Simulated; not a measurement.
Input, command and steps of a relaxation.

```yaml
crystal:
  lattice:
    - [4.6117064835, 0.0, 0.0]
    - [-2.3058532417, 3.9938549695, 0.0]
    - [0.0, 0.0, 2.9762971677]
  atoms:
    - { symbol: Ba, position: [0.0, 0.0, 0.0] }
    - { symbol: Au, position: [0.3333333333, 0.6666666667, 0.5] }
    - { symbol: Au, position: [0.6666666667, 0.3333333333, 0.5] }
basis:
  ecutwfc: 500
kpoints:
  mp_grid: { grid: [12, 12, 14] }
hamiltonian:
  xc: r2scan
scf:
  occupations: { method: gaussian, width: 0.1 }
output:
  forces: true
  stress: true
  eigenvalues: true
  write_density: true
  write_potential: true
  elf: true
  volumetric_format: npy
relax:
  adjacent_minimum: "off"
  f_tol: 0.008
  max_steps: 50
  cell: { stress_tol: 0.08, p_target: 60.0 }
```

```bash
dft run input.yaml --threads 1 --pin off --max-ram 2560MiB --backend cpu --events-out ev --progress --plain --runs-dir out
```

Computed with DFT r2SCAN, scalar-relativistic, plane waves, PAW.

Of 7 frames 7 are shown, positions in Å and forces in eV/Å; the SCF threshold varies from step to step. Steps run on the plane waves of an earlier cell, with a Pulay correction in the pressure. The basis is chosen afresh for the last frame, the zero of the energies, and at times for earlier ones too; energy and pressure can step there, also at an unchanged geometry. Where two frames share a geometry here, they differ by under 2 meV/atom and 0.3 GPa. The relaxation lowers the enthalpy F + PV at the target pressure, so the free energy itself can rise. The mark taken_back stands on steps that the optimiser undid.

```xyz
3
Lattice="4.6117 0.0000 0.0000 -2.3059 3.9939 0.0000 0.0000 0.0000 2.9763" Properties=species:S:1:pos:R:3:forces:R:3 pbc="T T T" step=1 free_energy_over_end_meV_per_atom=-277.26 pressure_GPa=48.05
Ba    0.0000    0.0000    0.0000    0.0000    0.0000    0.0000
Au    0.0000    2.6626    1.4881    0.0000    0.0000    0.0000
Au    2.3059    1.3313    1.4881    0.0000    0.0000    0.0000
3
Lattice="4.5023 0.0000 0.0000 -2.2512 3.8991 0.0000 0.0000 0.0000 2.8312" Properties=species:S:1:pos:R:3:forces:R:3 pbc="T T T" step=2 free_energy_over_end_meV_per_atom=366.67 pressure_GPa=77.99 taken_back
Ba    0.0000    0.0000    0.0000    0.0000    0.0000    0.0000
Au    0.0000    2.5994    1.4156    0.0000    0.0000    0.0000
Au    2.2512    1.2997    1.4156    0.0000    0.0000    0.0000
3
Lattice="4.5826 0.0000 0.0000 -2.2913 3.9686 0.0000 0.0000 0.0000 2.9052" Properties=species:S:1:pos:R:3:forces:R:3 pbc="T T T" step=3 free_energy_over_end_meV_per_atom=-67.82 pressure_GPa=57.59
Ba    0.0000    0.0000    0.0000    0.0000    0.0000    0.0000
Au    0.0000    2.6458    1.4526    0.0000    0.0000    0.0000
Au    2.2913    1.3229    1.4526    0.0000    0.0000    0.0000
3
Lattice="4.5868 0.0000 0.0000 -2.2934 3.9723 0.0000 0.0000 0.0000 2.8563" Properties=species:S:1:pos:R:3:forces:R:3 pbc="T T T" step=4 free_energy_over_end_meV_per_atom=25.54 pressure_GPa=61.48
Ba    0.0000    0.0000    0.0000    0.0000    0.0000    0.0000
Au    0.0000    2.6482    1.4281    0.0000    0.0000    0.0000
Au    2.2934    1.3241    1.4281    0.0000    0.0000    0.0000
3
Lattice="4.5970 0.0000 0.0000 -2.2985 3.9811 0.0000 0.0000 0.0000 2.8499" Properties=species:S:1:pos:R:3:forces:R:3 pbc="T T T" step=5 free_energy_over_end_meV_per_atom=10.73 pressure_GPa=60.61
Ba    0.0000    0.0000    0.0000    0.0000    0.0000    0.0000
Au    0.0000    2.6541    1.4249    0.0000    0.0000    0.0000
Au    2.2985    1.3270    1.4249    0.0000    0.0000    0.0000
3
Lattice="4.6028 0.0000 0.0000 -2.3014 3.9861 0.0000 0.0000 0.0000 2.8474" Properties=species:S:1:pos:R:3:forces:R:3 pbc="T T T" step=6 free_energy_over_end_meV_per_atom=-0.23 pressure_GPa=60.00
Ba    0.0000    0.0000    0.0000    0.0000    0.0000    0.0000
Au    0.0000    2.6574    1.4237    0.0000    0.0000    0.0000
Au    2.3014    1.3287    1.4237    0.0000    0.0000    0.0000
3
Lattice="4.6028 0.0000 0.0000 -2.3014 3.9861 0.0000 0.0000 0.0000 2.8474" Properties=species:S:1:pos:R:3:forces:R:3 pbc="T T T" step=7 free_energy_over_end_meV_per_atom=0.00 pressure_GPa=59.99
Ba    0.0000    0.0000    0.0000    0.0000    0.0000    0.0000
Au    0.0000    2.6574    1.4237    0.0000    0.0000    0.0000
Au    2.3014    1.3287    1.4237    0.0000    0.0000    0.0000
```

It took 4.6 min on 1 thread of Arm Neoverse V1, on a shared host, peak memory 0.67 GiB.

Spin–orbit coupling is left out, which can shift energies with elements as heavy as these.